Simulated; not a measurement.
## Density of states of LiCl

```cif
data_structure
_symmetry_space_group_name_H-M 'P 1'
_symmetry_Int_Tables_number 1
_cell_length_a 3.6271
_cell_length_b 3.6271
_cell_length_c 3.6271
_cell_angle_alpha 60.000
_cell_angle_beta 60.000
_cell_angle_gamma 60.000
_cell_volume 33.74
loop_
_atom_site_label
_atom_site_type_symbol
_atom_site_fract_x
_atom_site_fract_y
_atom_site_fract_z
_atom_site_occupancy
Li1 Li 0.00000 0.00000 0.00000 1
Cl1 Cl 0.50000 0.50000 0.50000 1
```

The runs use the primitive cell with vectors (0.000, 2.565, 2.565), (2.565, 0.000, 2.565), (2.565, 2.565, 0.000) Å, to which the k mesh refers.

The cell is COD entry 1011314, as deposited and not checked against the literature; nothing was relaxed. It is an old determination, and later ones may differ.

Level of theory: DFT, PBE, all-electron LAPW, scalar-relativistic.

The runs use a Γ-centred 9×9×9 k mesh, Fermi–Dirac smearing of 0.02 eV, basis error target 1 meV/atom, no spin polarisation.

States per eV and cell, averaged over 0.4 eV, from -3.0 to 0.0 eV, with energies (bin centres) from the valence-band top; empty bins are left out. The partial columns, the largest 2 alone, are projections on Löwdin-orthogonalised atomic shells (those that the program's projection atoms carry: the occupied ones and, for some elements, an empty d or f shell; other empty shells have no column), summed over atoms of an element. Weights on diffuse s and p shells depend on that basis and aren't pure angular character.

| E (eV) | total | Cl 3p | Li 2s |
| --- | --- | --- | --- |
| -2.9 | 0.15 | 0.14 | 0.01 |
| -2.5 | 2.64 | 2.42 | 0.18 |
| -2.1 | 1.31 | 1.16 | 0.11 |
| -1.7 | 1.54 | 1.44 | 0.06 |
| -1.3 | 1.65 | 1.59 | 0.03 |
| -0.9 | 2.93 | 2.86 | 0.03 |
| -0.5 | 3.32 | 3.28 | 0.01 |
| -0.1 | 1.46 | 1.45 | 0.00 |

Which of the resolved shells contributes most in the top eV of the valence band?

Cl 3p, with 99 % of all states there; Li 2s follows with 0 %.

The run behind this (2 atoms in its input) took 36 s (wall time) on one thread (processor not recorded). The program was a development build.
